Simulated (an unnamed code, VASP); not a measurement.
# ScHO2: VASP beside the unnamed code

File INCAR:

```
ALGO     = Normal         # electronic algorithm
EDIFF    = 1E-7           # SCF threshold, eV
ENCUT    = 520            # plane-wave cutoff, eV
GGA      = PS             # functional
ISIF     = 2              # what is computed and relaxed
ISMEAR   = 0              # smearing method
LASPH    = True           # aspherical terms in the spheres
LCHARG   = False          # write CHGCAR
LREAL    = False          # projectors in reciprocal space
LWAVE    = False          # write WAVECAR
NBANDS   = 20             # bands
NELM     = 100            # most SCF steps
PREC     = Accurate       # precision mode
SIGMA    = 0.1            # smearing width, eV
```

Contents of KPOINTS:

```
k-points
0
Gamma
  6 6 6
```

File POSCAR:

```
ScHO2
1.0
    1.6165890435      0.9333381194      4.5309241552
   -1.6165890435      0.9333381194      4.5309241552
    0.0000000000     -1.8666762389      4.5309241552
Sc H O
1 1 2
Direct
    0.0000000000      0.0000000000      0.0000000000
    0.5000000000      0.5000000000      0.5000000000
    0.5897010000      0.5897010000      0.5897010000
    0.4102990000      0.4102990000      0.4102990000
```

Input for the unnamed code:

```yaml
crystal:
  lattice:
    - [1.6165890435, 0.9333381194, 4.5309241552]
    - [-1.6165890435, 0.9333381194, 4.5309241552]
    - [0.0, -1.8666762389, 4.5309241552]
  atoms:
    - { symbol: Sc, position: [0.0, 0.0, 0.0] }
    - { symbol: H, position: [0.5, 0.5, 0.5] }
    - { symbol: O, position: [0.589701, 0.589701, 0.589701] }
    - { symbol: O, position: [0.410299, 0.410299, 0.410299] }
basis:
  ecutwfc: 420
kpoints:
  mp_grid: { grid: [6, 6, 6] }
hamiltonian:
  xc: pbesol
scf:
  occupations: { method: gaussian, width: 0.1 }
output:
  forces: true
  stress: true
  eigenvalues: true
```

The cell comes from a database or a generator and needn't be the stable form of this composition.

Alike in both runs: task single point; functional PBEsol; k mesh 6 × 6 × 6; occupations gaussian, width 0.1 eV; no spin polarisation.

```csv
,VASP,unnamed code
version,VASP 6.6.1,unnamed code
potentials or method,"VASP PAW PBE potentials, release 64 (Sc_sv, H, O)","scalar-relativistic, plane waves, PAW"
plane-wave cutoff (eV),520,420
valence electrons in the cell,24,24
```

```csv
,VASP,unnamed code,unnamed code less VASP
gap on the k mesh at the Fermi level (eV),3.97,3.99,+0.020
least direct gap on the mesh (eV),4.34,4.36,+0.020
pressure (GPa),-4.7,-5.4,-0.68
largest component of the traceless stress (GPa),0.08,0.02,-0.051
rms of the force components (eV/Å),0.077,0.097,+0.0202
```

Atom by atom the forces differ by 0.020 eV/Å (rms over components).

Caveats: the PAW data sets were made with another functional, which shifts forces and pressure a little (VASP). As with any semilocal functional, this PBEsol gap is likely too small. A k mesh can miss the band edges.

How long it took:

- unnamed code: 0.82 s of wall time on 4 threads of an Intel Xeon Platinum 8488C (Sapphire Rapids), started by `dft run input.yaml --threads 4 --pin off --max-ram 5120MiB --backend cpu --events-out ev --progress --plain --runs-dir out`.

Each time is that of a single run on a host shared with other jobs, which can slow it. A run may also have computed things that aren't shown. The unnamed code was a development build. These times show the scale of the cost.
